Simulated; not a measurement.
**Settings compared: Ni₃Sn₂S₂**

The command:

```bash
dft run input.yaml --threads 1 --pin off --max-ram 2560MiB --backend cpu --events-out ev --progress --plain --runs-dir out
```

input.yaml:

```yaml
crystal:
  lattice:
    - [5.45282202, 0.0, 0.0]
    - [2.67017752, 4.75430785, 0.0]
    - [2.67017752, 1.56282278, 4.49010228]
  atoms:
    - { symbol: Sn, position: [0.5, 0.5, 0.5] }
    - { symbol: S, position: [0.215, 0.215, 0.215] }
    - { symbol: S, position: [0.785, 0.785, 0.785] }
    - { symbol: Sn, position: [0.0, 0.0, 0.0] }
    - { symbol: Ni, position: [0.0, 0.5, 0.5] }
    - { symbol: Ni, position: [0.5, 0.0, 0.5] }
    - { symbol: Ni, position: [0.5, 0.5, 0.0] }
  symmetry: { tolerance: 0.0003 }
kpoints:
  mp_grid: { grid: [4, 4, 4], shift: [0, 0, 0] }
magnetization:
  spin_polarized: false
scf:
  occupations: { method: fermi_dirac }
hamiltonian:
  pseudopotentials: { kind: paw }
  xc: pbe
basis:
  ecutwfc: 420
output:
  forces: true
  stress: true
  eigenvalues: true
```

Origin of the cell: a database entry, scaled a little.

The smearing width isn't typed, so it takes its default of 0.1 eV.

Output of this run (shortened):

```
Warning: crystal.lattice misses the space group found at crystal.symmetry.tolerance 3.0e-4 in a digit that the deck types, which is why this is a warning: making the lattice exact moves one o […]
Pseudopotentials: kind: paw
Pseudopotential: Sn, paw, valence charge 14, recommended cutoff 420 eV (normal), Sn.paw
Pseudopotential: S, paw, valence charge 6, recommended cutoff 420 eV (normal), S.paw
Pseudopotential: Ni, paw, valence charge 18, recommended cutoff 420 eV (normal), Ni.paw
Functional definition: PBE
  exchange = pbe_x(kappa = kappa, mu = beta*pi^2/3)
  correlation = pbe_c(beta = beta)
Crystal: 7 atoms, lattice volume = 116.403 Å³
Basis set: ecut = 420 eV, 2253 PW (Γ), exchange–correlation on 80×80×80 points (8 copies of the dense FFT grid, shifted against one another)
Bands: 57, of which v1, the nominal top of the filled ones, is band 47 counted from 1 (46 counted from 0)
Symmetry: 12 space group operations
[… 8 lines left out …]
Initial density: superposition of atomic densities (neutral atoms: chi_scale 0, normalization atom), corrected by the library's trained network
Functional: x = pbe(κ = 0.804, μ = 0.219515), c = pbe(β = 0.066725)
SCF iter   1: F=—  HF=-31374.335162 eV  Δρ=2.63e-3  dr2=1.97e-3  defer=4
SCF iter   2: F=—  HF=-31374.335046 eV  Δρ=1.39e-3  dr2=9.86e-4  defer=6
SCF iter   3: F=—  HF=-31374.335337 eV  Δρ=4.25e-4  dr2=1.31e-4  defer=6
SCF iter   4: F=—  HF=-31374.335402 eV  Δρ=1.53e-4  dr2=3.36e-5  defer=6
SCF iter   5: F=—  HF=-31374.335398 eV  Δρ=3.80e-5  dr2=2.84e-6  defer=6
SCF iter   6: F=—  HF=-31374.335398 eV  Δρ=1.27e-5  dr2=2.10e-7  defer=6
SCF iter   7: F=-31374.335398 eV  HF=-31374.335398 eV  Δρ=3.94e-6  dr2=3.53e-8
SCF 1 converged in 7 iterations: F = -31374.335398 eV  dr2 = 3.53e-8
SCF converged after 7 iterations
Free energy (F): -31374.335398 eV
Harris-Foulkes:  -31374.335398 eV  (|F-HF|=1.60e-8)
Internal energy: -31374.189704 eV  (E = F + TS)
E sigma→0 (E₀):  -31374.262551 eV
Entropy (-TS):   -0.145694 eV (-20.813 meV/atom)
Fermi energy:    12.779389 eV
--- Per-component energies (eV) ---
  E_band       = -1190.570706
  E_kinetic    = 1440.260469
  E_local      = -16052.559984  (includes V_loc(G=0)·N_el)
  E_nonlocal   = 1913.565658
  E_hartree    = 7262.448638
  E_xc         = -1213.711627
  E_vxc        = -695.171669  (∫ρ·V_xc dr)
  E_paw        = -14376.250931  (= ΣΔE_a)
  E_vpaw       = -2321.577679  (= ΣTr[D̂ρ^β])
  E_aug_tail   = 0.001556  (compensation charges beyond the density's cutoff)
  E_ewald      = -10347.943482
  E_smearing   = -0.145694  (= −TS)
  Σ components = -31374.335398   (vs F -31374.335398, Δ=0.00e0)
--- Forces (eV/Å), atoms counted from 1 ---
  atom   1  Sn    -0.000000     0.000000     0.000000
  atom   2  S      0.759877     0.444748     0.316119
  atom   3  S     -0.759877    -0.444748    -0.316119
  atom   4  Sn    -0.000000     0.000000     0.000000
  atom   5  Ni    -0.000000     0.000000     0.000000
  atom   6  Ni     0.000000     0.000000     0.000000
  atom   7  Ni     0.000000    -0.000000     0.000000
  max |Σ_I F_I| component: 2.22e-16 eV/Å
--- Stress (GPa, compression-positive) ---
       -1.620835      -0.289761      -0.205957
       -0.289761      -1.295355      -0.120545
       -0.205957      -0.120545      -1.211442
  P = ⅓ Tr σ = -1.3759 GPa (-13.759 kbar)
```

The same input was run again with these changes:

1. `hamiltonian.hubbard` default → { sites: [{ species: Ni, l: d, u_eff: 5.0 }], double_counting: fll }; `kpoints.mp_grid.grid` [4, 4, 4] → [3, 3, 3]
2. `kpoints.mp_grid.grid` [4, 4, 4] → [1, 1, 1]; `kpoints.mp_grid.shift` [0, 0, 0] → [0.5, 0.5, 0.5]; `scf.occupations.method` fermi_dirac → tetrahedron_uncorrected
3. `magnetization` { spin_polarized: false } → { spin_polarized: true } (starts: small); typed moments: Sn1 0.2, S2 0.2, S3 0.2, Sn4 0.2, Ni5 0.2, Ni6 0.2, Ni7 0.2
4. `hamiltonian.xc` pbe → pbesol

```tsv
run	end	SCF iterations	P (GPa)	max force component (eV/Å)	moment (μB)	ΔE(σ→0) (meV/atom)
base	converged	7	-1.38	0.760	–	0
1	converged	11	-1.60	0.822	–	–
2	converged	63	-4.14	0.531	–	230.15
3	converged	13	-1.38	0.760	0.00	0.00
4	converged	8	-6.80	0.977	–	–
```

Energies are compared only where functional, datasets, charge and starting cell are the same.

Not properties of the system: run 1 (too coarse or loose: `kpoints.mp_grid.grid` = [3, 3, 3]), run 2 (too coarse or loose: `kpoints.mp_grid.grid` = [1, 1, 1]).

Caveats of the base run: no spin polarisation, so a magnetic state may lie lower; the k mesh is coarse if the cell is a metal.

Run 3: a starting moment was lost; no moments, though an odd count or open d shells may carry them.

The base run took 5.5 s on 1 thread of Arm Neoverse V1, on a shared host, peak memory 0.41 GiB, from the program's own first density.
